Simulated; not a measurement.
**LuCuTe2 (P-3m1): exact exchange against the cheap answer (a further series)**

The task here is to estimate one member of a computed series from the others.

Program: an electronic-structure code. Level of theory: DFT at several levels, plane waves, PAW. These are calculated values, not measurements.

2 further runs of the same task are left out: 1 that didn't finish, 1 set aside as unsound or not needed.

**The structure to begin with**

It takes space group P-3m1 (No. 164, trigonal). Conventional cell: a = 4.218 Å, b = 4.218 Å, c = 6.638 Å, α = 90.00°, β = 90.00°, γ = 120.00°. Cu (site symmetry -3m) is surrounded by 6 Te at 2.87 Å. Around Lu (site symmetry -3m) lie 6 Te at 3.03 Å and 2 Cu at 3.32 Å. Te (site symmetry 3m) has 3 Cu at 2.87 Å and 3 Lu at 3.03 Å as nearest neighbours.

As a file:

```cif
data_structure
_symmetry_space_group_name_H-M 'P 1'
_symmetry_Int_Tables_number 1
_cell_length_a 4.2178
_cell_length_b 4.2178
_cell_length_c 6.6380
_cell_angle_alpha 90.000
_cell_angle_beta 90.000
_cell_angle_gamma 120.000
_cell_volume 102.27
loop_
_atom_site_label
_atom_site_type_symbol
_atom_site_fract_x
_atom_site_fract_y
_atom_site_fract_z
_atom_site_occupancy
Cu1 Cu 0.00000 0.00000 0.50000 1
Lu1 Lu 0.00000 0.00000 0.00000 1
Te1 Te 0.33333 0.66667 0.27260 1
Te2 Te 0.66667 0.33333 0.72740 1
```

This cell comes from an earlier session at PBE: 25.566 Å³/atom at -0.17 GPa, on a 6×6×4 mesh, gap on the mesh 0.34 eV.

All runs below keep this geometry.

Levels to run, all on a 4×4×2 mesh: HSE06 form (fraction 0.2); PBE0 form (fraction 0.15); LC-ωPBE. Hardware: 4 threads of Intel Xeon Platinum 8488C (Sapphire Rapids), shared host.

An earlier series ran PBE on this mesh: volume 25.566 Å³/atom, pressure 0.14 GPa, gap on the mesh 0.31 eV.

The first run:

File input.yaml:

```yaml
crystal:
  lattice:
    - [4.2177597138, 0.0, 0.0]
    - [-2.1088798569, 3.6526870592, 0.0]
    - [0.0, 0.0, 6.6379892455]
  atoms:
    - { symbol: Cu, position: [0.0, 0.0, 0.5] }
    - { symbol: Lu, position: [0.0, 0.0, 0.0] }
    - { symbol: Te, position: [0.3333333333, 0.6666666667, 0.2725999725] }
    - { symbol: Te, position: [0.6666666667, 0.3333333333, 0.7274000275] }
basis:
  ecutwfc: 420
  ecutrho_ratio: 4
kpoints:
  mp_grid: { grid: [4, 4, 2] }
hamiltonian:
  xc: { preset: hse06, exx: { coeff: 0.2, omega: 0.20787 } }
scf:
  occupations: { method: gaussian, width: 0.05 }
  n_extra_bands: 15
output:
  forces: true
  stress: true
  eigenvalues: true
  populations: true
  hubbard: { sites: [{ species: Lu, l: f }] }
  dos: { projected: true, de: 0.02 }
```

Started as:

```bash
> dft run input.yaml --threads 4 --pin off --max-ram 6144MiB --backend cpu --events-out ev --progress --plain --runs-dir out
```

Among the steps run: HSE06 form (fraction 0.2); PBE0 form (fraction 0.15); LC-ωPBE.

One of the session's tables, all rows but one given; the rest of the session is left out.

| level | gap on the mesh (eV) | pressure (GPa) |
| --- | --- | --- |
| PBE (earlier series) | 0.31 | 0.1 |
| HSE06 form (fraction 0.2) | ? | ? |
| PBE0 form (fraction 0.15) | 1.16 | 0.2 |
| LC-ωPBE | 5.17 | -1.1 |

Q: Estimate the row for HSE06 form (fraction 0.2) from the others.

The run gave: gap on the mesh (eV): 0.95; pressure (GPa): 0.2. In the column «gap on the mesh (eV)» it lies between PBE (earlier series) (0.31) and PBE0 form (fraction 0.15) (1.16).

Against 0.31 eV at PBE, the runs with exact exchange give 0.95 (HSE06 form (fraction 0.2)) to 5.17 eV (LC-ωPBE). Gaps are over this coarse mesh alone, and total energies of different levels can't be compared. The program warned that the SCF threshold is loose for the stress of this hybrid run.

Caveats from the session: Warnings in the runs' records: stress exchange threshold loose, stress scf threshold loose.

Run times: 5 timed runs behind this (inputs of 4 atoms) took 1.9 to 34 s of wall time each (median 21 s), on 4 threads of Intel Xeon Platinum 8488C (Sapphire Rapids). Of these: PBE single point, 1.9 s; PBE fixed-volume relaxation, 13 s; LC-wPBE single point, 34 s. This isn't a like-for-like benchmark. The machines were shared, and the program was a development build.
